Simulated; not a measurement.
This input for LaMgNi4 was spoiled on purpose:

```yaml
crystal:
  lattice:
    - [0.0, 3.5402041246, 3.5402041246]
    - [3.5402041246, 0.0, 3.5402041246]
    - [3.5402041246, 3.5402041246, 0.0]
  atoms:
    - { symbol: La, position: [0.0, 0.0, 0.0] }
    - { symbol: Mg, position: [0.75, 0.75, 0.75] }
    - { symbol: Ni, position: [0.376962708225, 0.869111875325, 0.376962708225], spin: 0.8 }
    - { symbol: Ni, position: [0.376962708225, 0.376962708225, 0.376962708225], spin: 0.8 }
    - { symbol: Ni, position: [0.376962708225, 0.376962708225, 0.869111875325], spin: 0.8 }
    - { symbol: Ni, position: [0.869111875325, 0.376962708225, 0.376962708225], spin: 0.8 }
basis:
  ecutwfc: 500
  ecutrho_ratio: 4
kpoints:
  mp_grid: { grid: [8, 8, 8] }
hamiltonian:
  xc: r2scan
scf:
  occupations: { method: fermi_dirac, width: 0.3 }
  n_extra_bands: 0
  max_iter: 75
output:
  forces: true
  stress: true
magnetization:
  spin_polarized: true
```

Launched as:
```sh
dft run input.yaml --threads 4 --pin off --max-ram 7168MiB --backend cpu --events-out ev --progress --plain --runs-dir out
```

Q: What is wrong with it?

A: Too few bands. Against the sound input: scf.n_extra_bands: 0; scf.occupations: {"method": "gaussian", "width": 0.05} → {"method": "fermi_dirac", "width": 0.3} (the cap on iterations is only a precaution).

What the program printed:

```
Error: inconsistent input (scf.n_extra_bands): n_bands = 47 cannot host the net starting moment |Σ_I m_I| = 3.2000 μB: with N_el = 93 the majority spin channel must hold (N_el + |M|)/2 = 48.1000 electrons at no more than one per band — at least 49 bands (47 bands cap the reachable moment at 2·n_bands − N_el = 1.0000 μB); raise scf.n_extra_bands until at least 49 bands are solved (omitted, it auto-derives to 63)
```

The input was refused before any iteration. It ran for 0.14 s on 4 threads of Intel(R) Xeon(R) Platinum 8488C (Sapphire Rapids), on a shared host, peak memory 0.12 GiB. The run before the change (r²SCAN, 500 eV, 8×8×8 mesh) gave:

```tsv
run	P (GPa)	gap on the mesh (eV)	cell moment (μB)	largest force component (eV/Å)
sound	0.0	metal	0.71	0.005
```

The two runs also differ in their start: the sound one had the moments 0.00, 0.00, 0.26, 0.26, 0.26, 0.26 μB typed, and went on from the state of an earlier run.

The chain of runs began from a structure of the Materials Project database, expanded in volume; all values here are this work's own. Such entries can be computed or ordered models and not known phases.

Of that run: The run wasn't fully tested for a lower electronic state. So small a moment in a metal hangs on mesh and smearing, and semilocal functionals can overstate it, so the real crystal may have none.
